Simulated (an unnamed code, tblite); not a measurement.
## A script for CaMg₂Bi₂ (GFN1-xTB)

These are simulated results from tblite 0.8.0, not measurements. The cell began as a database structure and was relaxed with r2SCAN in plane waves (unnamed code). It may be hypothetical. All runs are without spin polarisation.

It is trigonal, P-3m1 (No. 164); conventional cell a = 4.752 Å, c = 7.700 Å, 30.12 Å³ an atom. Around Ca lie 6 Bi at 3.32 Å; around Mg lie 4 Bi at 2.92–2.97 Å; around Bi lie 4 Mg at 2.92–2.97 Å and 3 Ca at 3.32 Å.

tblite solves periodic systems at the zone centre alone, so the script builds a cluster of 2×2×2 conventional cells (40 atoms), which folds in a coarse mesh of k points.

The script, run.py:

```python
import json
from ase import Atoms
from ase.build import make_supercell
from ase.units import Bohr, GPa, Hartree
from tblite.interface import Calculator

atoms = Atoms(['Ca', 'Mg', 'Mg', 'Bi', 'Bi'],
              cell=[[4.7522402, 0.0, 0.0], [-2.3761201, 4.11556074, 0.0], [0.0, 0.0, 7.69986313]],
              scaled_positions=[[0.0, 0.0, 0.0], [0.666666667, 0.333333333, 0.371722521], [0.333333333, 0.666666667, 0.628277479], [0.333333333, 0.666666667, 0.242046681], [0.666666667, 0.333333333, 0.757953319]],
              pbc=True)
cluster = make_supercell(atoms, [[2, 0, 0], [0, 2, 0], [0, 0, 2]])
calc = Calculator('GFN1-xTB', cluster.numbers, cluster.positions / Bohr, lattice=cluster.cell[:] / Bohr, periodic=cluster.pbc)
calc.set('temperature', 0.02 / Hartree)
calc.set('max-iter', 150)
res = calc.singlepoint()
levels = res.get('orbital-energies') * Hartree
nv = round(res.get('orbital-occupations').sum() / 2)
cells = len(cluster) // len(atoms)
out = {'energy_per_cell': res.get('energy') * Hartree / cells, 'homo': levels[nv - 1], 'lumo': levels[nv],
       'stress': (-res.get('virial') * Hartree / cluster.get_volume() / GPa).tolist(), 'charges': res.get('charges')[:len(atoms)].tolist(), 'electrons': 2 * nv / cells}
json.dump(out, open('results.json', 'w'))
for key, value in out.items():
    print(key, value)
```

Command: `python run.py`.

Output:

```
------------------------------------------------------------
  cycle        total energy    energy error   density error
------------------------------------------------------------
      1     -51.86529992636  -5.1630203E+01   5.5854308E-01
      2     -51.90447983312  -3.9179907E-02   3.6272881E-01
      3     -51.67181515288   2.3266468E-01   2.5539163E-01
      4     -52.10606591067  -4.3425076E-01   8.1343346E-02
      5     -52.15495262073  -4.8886710E-02   1.5283271E-02
      6     -52.14122607196   1.3726549E-02   2.5665587E-02
      7     -52.15303003636  -1.1803964E-02   1.7263333E-02
      8     -52.13974117969   1.3288857E-02   2.6767544E-02
      9     -52.15685235321  -1.7111174E-02   5.7168424E-03
     10     -52.15710431777  -2.5196456E-04   3.8201624E-04
     11     -52.15710260594   1.7118279E-06   8.0826341E-04
     12     -52.15710390800  -1.3020591E-06   4.9744738E-04
     13     -52.15710569847  -1.7904675E-06   3.2762678E-05
     14     -52.15710572136  -2.2890589E-08   1.0271693E-05
------------------------------------------------------------

energy_per_cell -177.4083922122121
homo -8.123505198698563
lumo -8.058850437744148
stress [[9.67441538100172, -0.00016717382475339335, -1.5311561219500902e-06], [-0.0001671738247534233, 9.674222424728232, -1.663065083093328e-06], [-1.5311561219825642e-06, -1.6630650829471912e-06, 0.16590004784772322]]
charges [0.11159653662822178, 0.005882668064366325, 0.00587514153528923, -0.0616999330302368, -0.06173637544519095]
electrons 16.0
```

The cycle table is in hartree for the whole cluster, and the lines after it are in eV (the energy for one cell). The printed stress is in GPa and positive in compression, and the pressure is its mean diagonal.

GFN1-xTB gives a gap of 0.06 eV. On the same cell, plane-wave PBE (unnamed code, 6×6×4 k points and the special points) gives a gap of 0.52 eV and r2SCAN a gap of 1.10 eV; on shared hosts these took about 10 and 23 core-seconds on the 5-atom cell. Spin-orbit coupling, left out in all these runs, can cut or reorder the gap by tenths of an eV, up to about 1 eV with Pb or Bi.

The same script was run on cells scaled at fixed shape and fractional coordinates:

| volume (Å³/atom) | energy (meV/atom) | pressure (GPa, positive in compression) | gap (eV) |
| --- | --- | --- | --- |
| 26.50 | 232.4 | 15.01 | 0.08 |
| 28.31 | 92.5 | 10.08 | 0.08 |
| 30.12 | 0.0 | 6.50 | 0.06 |
| 31.93 | -57.9 | 3.90 | 0.05 |
| 33.73 | -91.3 | 2.14 | 0.02 |

The minimum lies beyond the largest of these volumes.

xTB was fitted mostly to molecules, and a small cluster samples few k points, so gaps, pressures and kinks along a curve can be far from a solid's.

Spin-orbit coupling is left out; in compounds of Pb, Bi, Tl or Hg it can lower a gap by up to about 1 eV, split its edges or invert the bands.
